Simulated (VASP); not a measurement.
## MgSb: single point with PBE

The system is MgSb.

```
CELL_PARAMETERS angstrom
3.69637 0.00000 0.00000
-1.84819 3.20115 0.00000
0.00000 0.00000 4.33805
ATOMIC_POSITIONS crystal
Sb 0.66667 0.33333 0.50000
Mg 0.00000 0.00000 0.00000
```

The cell comes from a database or a generator and needn't be the stable form of this composition.

- Program: VASP 6.6.1
- Task: single point
- Functional: PBE
- Potentials or basis: VASP PAW PBE potentials, release 64 (Sb, Mg)
- Cutoff: 520 eV
- k mesh: 8 × 8 × 6
- Occupations: fermi-dirac, width 0.05 eV
- Spin: no spin polarisation

```
Pressure               : -0.2 GPa
Band gap on the k mesh : none (metal or under the smearing width)
```

Stress tensor (GPa, compression positive):
```
-0.18  0.00  0.00
 0.00 -0.18  0.00
 0.00  0.00 -0.31
```

Levels at points of the mesh, in eV from the Fermi level:
```
           k point  band 1  band 2  band 3  band 4  band 5  band 6  band 7  band 8
(0.00, 0.00, 0.00)  -11.03   -2.36   -0.45    2.08    2.08    5.78    6.66    6.66
(0.50, 0.00, 0.00)   -8.91   -5.05   -0.33    0.07    2.24    3.60    3.71    3.96
(0.00, 0.00, 0.50)  -10.35   -6.11    2.65    2.65    6.63    6.66    7.63    7.63
(0.50, 0.00, 0.50)   -8.35   -4.12   -3.53   -0.97    0.71    4.64    4.98    5.44
```

Wall time 9.9 s on 1 thread of AMD EPYC 9R45 96-Core Processor (Zen 5), on a shared host, peak memory 0.14 GiB.

Spin-orbit coupling is left out, which matters for the levels of Sb.
